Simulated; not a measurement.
# CdI2: a single-point run

Wanted: a converged single-point run for CdI2, and a check of what comes out. The structure is shown as the input types it.

Computed with an electronic-structure code (density functional or hybrid calculation with the settings of its input, plane waves (as first typed), unless a step's input says otherwise).

4 further runs of the same task are left out: 4 that didn't finish.

**1. The system as given**

The structure is trigonal, space group P-3m1 (No. 164). Conventional cell: a = 4.248 Å, b = 4.248 Å, c = 6.884 Å, α = 90.00°, β = 90.00°, γ = 120.00°. Around Cd (site symmetry -3m) lie 6 I at 2.99 Å. I (site symmetry 3m) is surrounded by 3 Cd at 2.99 Å.

Structure file:

```cif
data_structure
_symmetry_space_group_name_H-M 'P 1'
_symmetry_Int_Tables_number 1
_cell_length_a 4.2484
_cell_length_b 4.2484
_cell_length_c 6.8844
_cell_angle_alpha 90.000
_cell_angle_beta 90.000
_cell_angle_gamma 120.000
_cell_volume 107.61
loop_
_atom_site_label
_atom_site_type_symbol
_atom_site_fract_x
_atom_site_fract_y
_atom_site_fract_z
_atom_site_occupancy
Cd1 Cd 0.00000 0.00000 0.00000 1
I1 I 0.33333 0.66667 0.24956 1
I2 I 0.66667 0.33333 0.75044 1
```

**2. The run**

Contents of input.yaml:

```yaml
crystal:
  lattice:
    - [4.2483568955, 0.0, 0.0]
    - [-2.1241784478, 3.6791849958, 0.0]
    - [0.0, 0.0, 6.884415204]
  atoms:
    - { symbol: Cd, position: [0.0, 0.0, 0.0] }
    - { symbol: I, position: [0.3333333333, 0.6666666667, 0.249559232] }
    - { symbol: I, position: [0.6666666667, 0.3333333333, 0.750440768] }
kpoints:
  mp_grid: { grid: [6, 6, 4] }
hamiltonian:
  xc: r2scan
scf:
  occupations: { method: fixed }
  n_extra_bands: 4
  max_iter: 89
output:
  forces: true
  stress: true
  eigenvalues: true
basis:
  ecutwfc: 80
```

On the command line:

```bash
$ dft run input.yaml --threads 4 --pin off --max-ram 3686MiB --backend cpu --events-out ev --progress --plain --runs-dir out
```

**Question.** How will this run end, and is anything wrong with its input?

The program finished normally, with warnings (band overlap at count, cutoff below recommended, metallic iterate). It gives a pressure of -136 GPa and a largest force of 2.2 eV/Å, which is large.

Look at the input: basis.ecutwfc is 80. With so few plane waves the basis is incomplete by a wide margin. The potentials' recommended cutoff is 500 eV.

Run again and compare: delete basis.ecutwfc (the default then holds).

Run times: of two timed runs behind this (inputs of 3 atoms), the shorter needed 0.67 s of wall time and the longer 3.5 s, on 4 threads of Arm Neoverse V2. Among them: r2SCAN single point, 3.5 s. The hosts were shared, so the times are rough. The program was a development build.
